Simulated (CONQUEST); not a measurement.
## TiSe2 under changes of volume

One of the cells (21.671 Å³/atom); the others are scaled copies at fixed shape and fractional positions:

```
Se Ti
1.0
     3.53600    0.00000    0.00000
     0.00000    6.00400    0.00000
     0.00000    0.00000    6.12453
Se Ti
4 2
Direct
  0.00000 0.74480 0.33333
  0.50000 0.74480 0.83333
  0.00000 0.25520 0.66667
  0.50000 0.25520 0.16667
  0.00000 0.00000 0.00000
  0.50000 0.00000 0.50000
```

* Program: CONQUEST 1.3
* Functional: PBE
* Potentials or basis: PseudoDojo NC PBE, SZ, grid of 40 × 64 × 64 points
* k mesh: 8 × 5 × 5
* Occupations: fermi-dirac, width 0.05 eV
* Spin: no spin polarisation

```tsv
volume (Å³/atom)	energy over the lowest point (meV/atom)	pressure (GPa)	largest force (eV/Å)
20.371	?	?	?
20.804	63.22	10.1	1.001
21.237	39.14	7.7	0.756
21.671	21.43	5.5	0.524
22.104	9.42	3.5	0.299
22.538	2.45	1.8	0.102
22.971	0.00	0.1	0.097
```

Question: What does the run at 20.371 Å³/atom give?

Answer: Energy over the lowest point 94.21 meV/atom; pressure 12.9 GPa; largest force 1.269 eV/Å.

Worked out: A Birch-Murnaghan fit of order 3 (a polynomial in V^(-2/3)) to the other rows has its minimum at 23.01 Å³/atom, just outside them, with B0 = V·E''(V) = 78 GPa and B' = 5.2 at fixed shape and positions, which overstates the stiffness. It gives 94.47 meV/atom at 20.371 Å³/atom, against the run's 94.21, and -dE/dV = 13.0 GPa, against 12.9.

Energies are extrapolated to zero smearing.

Caveats: the atomic basis is small; this functional lacks dispersion, which binds the layers, so the pressure and a relaxed spacing across them are unreliable; the basis of atomic orbitals isn't converged, which shifts pressures, moduli and gaps; forces of over 1 eV/Å show positions far from the minimum, so gaps and moduli don't describe the material at rest (some runs).

Timing: 7 timed runs behind this (PBE equation of state) took 31 to 35 s of wall time each (median 32 s), on one thread of AMD EPYC 9R45 (Zen 5). Launch command: `Conquest`. The hosts were shared with other jobs.
